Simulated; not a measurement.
A first try at a formation energy from the elements of YAl2 and its elements, using the DFT code, driven from Python.

Script `formation_yal2.py`:
```python
from collections import Counter
import warnings

import dft
import numpy as np

PHASES = {
    "YAl2": (
        [(0.0, 3.924437, 3.924437), (3.924437, 0.0, 3.924437), (3.924437, 3.924437, 0.0)],
        [
            ("Y", (0.75, 0.75, 0.75)),
            ("Y", (0.5, 0.5, 0.5)),
            ("Al", (0.125, 0.625, 0.125)),
            ("Al", (0.125, 0.125, 0.625)),
            ("Al", (0.625, 0.125, 0.125)),
            ("Al", (0.125, 0.125, 0.125)),
        ],
    ),
    "Y": (
        [(3.6474, 0.0, 0.0), (-1.8237, 3.158741, 0.0), (0.0, 0.0, 5.7306)],
        [
            ("Y", (1 / 3, 2 / 3, 0.25)),
            ("Y", (2 / 3, 1 / 3, 0.75)),
        ],
    ),
    "Al": (
        [(0.0, 2.024805, 2.024805), (2.024805, 0.0, 2.024805), (2.024805, 2.024805, 0.0)],
        [
            ("Al", (0.0, 0.0, 0.0)),
        ],
    ),
}


def build(vectors, sites):
    crystal = dft.Crystal(lattice=dft.Lattice.of(vectors))
    for symbol, position in sites:
        crystal = crystal.atom(symbol, position)
    return crystal


def solve(name, crystal):
    calc = (
        crystal.calculation()
        .functional("pbesol")
        .basis(60)
        .kpoints(spacing=0.33)
        .occupations("gaussian", width=0.1)
        .scf(max_iterations=50)
        .stress()
    )
    calc = calc.relax(force_tolerance=0.03, max_steps=30, cell=True)
    return calc.run(threads=1, backend="cpu")


def counts(outcome):
    return Counter(site.symbol for site in outcome.lattice.sites)

def formation_energy(outcome, mu):
    n = counts(outcome)
    return (outcome.report["energy_sigma0_ev"] - sum(k * mu[element] for element, k in n.items())) / sum(n.values())


def volume_per_atom(outcome):
    return abs(np.linalg.det(outcome.lattice.cell_ang)) / len(outcome.lattice.sites)

warnings.simplefilter("ignore", dft.DeckWarning)

phases = {name: build(*cell) for name, cell in PHASES.items()}

done = {}
for name, crystal in phases.items():
    done[name] = solve(name, crystal)
    print(f"{name}: {done[name].report['energy_sigma0_ev']:.4f} eV, {len(done[name].lattice.sites)} atoms")

references = {"Y": "Y", "Al": "Al"}
mu = {element: done[name].report["energy_sigma0_ev"] / len(done[name].lattice.sites) for element, name in references.items()}

target = done["YAl2"]
heat = formation_energy(target, mu)
for element, value in mu.items():
    print(f"mu({element}) = {value:.4f} eV from {references[element]}, {volume_per_atom(done[references[element]]):.2f} A^3/atom")
print(f"formation energy of YAl2: {heat:.4f} eV/atom = {96.4853 * heat:.1f} kJ/mol of atoms")
```

`python formation_yal2.py` gives:
```text
Traceback (most recent call last):
  File "formation_yal2.py", line 73, in <module>
    done[name] = solve(name, crystal)
                 ~~~~~^^^^^^^^^^^^^^^
  File "formation_yal2.py", line 53, in solve
    return calc.run(threads=1, backend="cpu")
           ~~~~~~~~^^^^^^^^^^^^^^^^^^^^^^^^^^
  ...
dft.CellRelaxationUnmetError: variable-cell relaxation did not converge after 30 `relax_step` rows, as none of its last 13 fresh-basis SCF(s) at a relaxed cell met both thresholds with a finite energy. The last misses `relax.cell.stress_tol`: largest allowed force component 2.60e-18 eV/Å (`relax.f_tol` 3.00e-2 eV/Å), stress off the target on the free part of the cell 1.25e0 GPa (`relax.cell.stress_tol` 5.00e-2 GPa), F+E_penalty+E_count -9505.12663145 eV. The closest is row 4, whose structure comes with this error. Larger ratio of force or stress to its threshold at each such SCF whose figures are numbers: 5.985, 8.670, 12.525, 15.132, 20.841, 29.045, 27.457, 29.592, 26.116, 30.934, 22.955, 15.240, 24.921. The dense FFT grid had 15×15×15 points at the cell where the steps before the first such SCF started and at every such SCF. After the last such SCF `relax.max_steps` ran out. If the threshold ratios fall while the rows' cell is stable, continue in a new run from this error's structure with a larger `relax.max_steps`. Ratios that fall only as the cell collapses won't converge, and for ratios that don't fall see `relax.cell`. Where this run's directory can be resumed (`checkpoint.write`), a resume goes on for up to `relax.max_steps` more
The last result that the run could keep is in <dir> where next_state_free_energy_ev on a file's second line is a number, the run has left its state, where lower_state_in_no_save there is true it has gone on to a lower one that no save has, where lower_state_not_kept there is true it has shown a lower one that it does not keep, where withdrawn there is true it has taken that telling back, where relaxation_convergence_pending there is true the relaxation had not been seen to end on it, where checkpoint_pending there is true a resume need not go on from it, and where ended_on there is non_converged, with further_exchange_loops ahead (goes_on_to, as later_telling there has it, where it stands), the run gives no result, that one neither; one whose goes_on_to is unconverged_end is of a structure not shown to be relaxed.
```
(Library frames cut from the traceback.)

Find the fault and give the corrected script.

The fault: the plane-wave cutoff is far below what the potentials need. The correction:

```diff
--- before
+++ after
@@ -45,6 +45,6 @@
         .functional("pbesol")
-        .basis(60)
+        .basis(420)
+        .scf(max_iterations=50)
         .kpoints(spacing=0.33)
         .occupations("gaussian", width=0.1)
-        .scf(max_iterations=50)
         .stress()
```

With that change:

```console
$ python formation_yal2.py
YAl2: -9691.6147 eV, 6 atoms
Y: -7590.1497 eV, 2 atoms
Al: -524.5171 eV, 1 atoms
mu(Y) = -3795.0748 eV from Y, 31.47 A^3/atom
mu(Al) = -524.5171 eV from Al, 16.27 A^3/atom
formation energy of YAl2: -0.5661 eV/atom = -54.6 kJ/mol of atoms
```

Notes:
- Total energies depend on the potentials; only differences at equal settings carry meaning.
- The run is spin-unpolarised.
- The cells come from databases of deposited and of computed structures, and not all need be stable phases.
- The compound is the structure given, not necessarily its lowest; energies are at zero temperature, with no correction for gases. A semilocal functional's error on such energies is often 0.05 to 0.1 eV an atom, and 0.1 to 0.3 eV against gases such as O2 or F2.
- Wall time of the script: 10 s on 1 thread of Arm Neoverse V2, with other jobs on the host, peak memory 0.44 GiB.

(Lines on the test bed's own set-up are left out of the output.)
